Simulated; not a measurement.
LiPt: atoms shaken at random, then relaxed in the fixed cell

The calculation used DFT, r2SCAN, all-electron LAPW, scalar-relativistic.

Command: `dft run input.yaml --threads 1 --pin off --max-ram 2048MiB --backend cpu --events-out ev --progress --plain --runs-dir out` The run took 2 min on 1 thread of Intel(R) Xeon(R) Platinum 8488C (Sapphire Rapids), with other jobs on the host, peak memory 0.73 GiB.

```yaml
crystal:
  lattice:
    - [2.728, 0.0, 0.0]
    - [-1.364, 2.3625173015, 0.0]
    - [0.0, 0.0, 4.226]
  atoms:
    - { symbol: Li, position: [0.00295238, -0.00197433, 0.49423192] }
    - { symbol: Pt, position: [0.6634552967, 0.3257001633, -0.00062945] }
kpoints:
  mp_grid: { grid: [9, 9, 5] }
scf:
  occupations: { method: fermi_dirac, width: 0.05 }
hamiltonian:
  xc: r2scan
  pseudopotentials: { kind: all_electron, lapw: { basis_error: 0.001 } }
output:
  forces: true
  stress: true
relax:
  f_tol: 0.01
  max_steps: 80
```

Spin polarisation is left out, and whether a magnetic state lies lower isn't shown here.

Spin–orbit coupling is left out, though it moves levels of the heavy atoms by tenths of an eV or more.

The cell comes from COD entry 1523302, which wasn't checked; take it as a given geometry. The listed cell was then made from it by scaling, straining or moving an atom.

Each frame lists Cartesian positions (Å) and forces (eV/Å). Free energies count from the first step, -501221.5839 eV.

The walk took 3 evaluations in all; steps that aren't listed are left out.

Step 1: E = 0.0 meV

```
Li    0.0107   -0.0047    2.0886    -0.009  -0.013   0.096
Pt    1.3657    0.7695   -0.0027     0.009   0.013  -0.097
```

(1) How does the relaxation end?

Results:

(1) It converges, with a = 2.728 Å, b = 2.728 Å, c = 4.226 Å, α = 90.00°, β = 90.00°, γ = 120.00° for the cell as listed; within 0.05 Å it has space group P-6m2; smaller departures are within what the tolerances leave open. The last solve (at the final positions) gives E = -1.1 meV:
```
Li    0.0082   -0.0084    2.0996    -0.004  -0.006  -0.001
Pt    1.3682    0.7732   -0.0136     0.004   0.006   0.001
```
